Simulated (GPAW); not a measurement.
Crystal: TiSi.

```
Ti Si
1.0
     3.79895    0.00000    0.00000
     0.00000    1.80670    2.13948
     0.00000   -1.80670    2.13948
Ti Si
1 1
Direct
  0.00000 0.04484 0.04484
  0.50000 0.55666 0.55666
```

The cell comes from a database or a generator and needn't be the stable form of this composition.

- Program: GPAW 26.7.0
- Task: relaxation of cell and atoms
- Functional: PBEsol
- Dispersion: D3(BJ)
- Potentials or basis: PAW data sets generated in the run's folder for this functional
- Cutoff: 600 eV
- Basis: pw
- k mesh: 6 × 8 × 8
- Occupations: fermi-dirac, width 0.05 eV
- Spin: no spin polarisation

At the start: pressure -9.9 GPa; volume 14.68 Å³/atom.

How do energy, volume and symmetry change on relaxing?

Over 8 steps the energy falls by 44.5 meV/atom and the volume is 13.49 Å³/atom (-8.1 %); space group Cmmm (No. 65, to 0.05 Å).

The path:
```
step  energy change (eV)  largest force (eV/Å)  pressure (GPa)  volume (Å³)
   1              0.0000                0.0333           -9.90        29.37
   2             -0.0299                0.0361           -7.53        28.80
   3             -0.0679                0.0562            0.96        27.10
   4             -0.0707                0.0564            0.64        27.14
   5             -0.0878                0.0456           -0.20        27.08
   6             -0.0888                0.0365           -0.04        27.01
   7             -0.0888                0.0346           -0.01        27.00
   8             -0.0889                0.0076            0.17        26.98
```

Final structure:
```yaml
crystal:
  lattice:
    - [3.78842, 0.00000, 0.00000]
    - [0.00000, 1.79167, 1.98731]
    - [0.00000, -1.79167, 1.98731]
  atoms:
    - { symbol: Ti, position: [0.00000, 0.05031, 0.05031] }
    - { symbol: Si, position: [0.50000, 0.55119, 0.55119] }
```

Caveat: the real-space grid changes only in steps as the cell moves; pairwise dispersion overbinds metals, which lowers pressure and volume.

Run time: the PBEsol+D3(BJ) cell relaxation behind this (2 atoms in its input) needed 2.9 min (wall time) on one thread of Arm Neoverse V1. The host was shared with other jobs, which can slow a run.
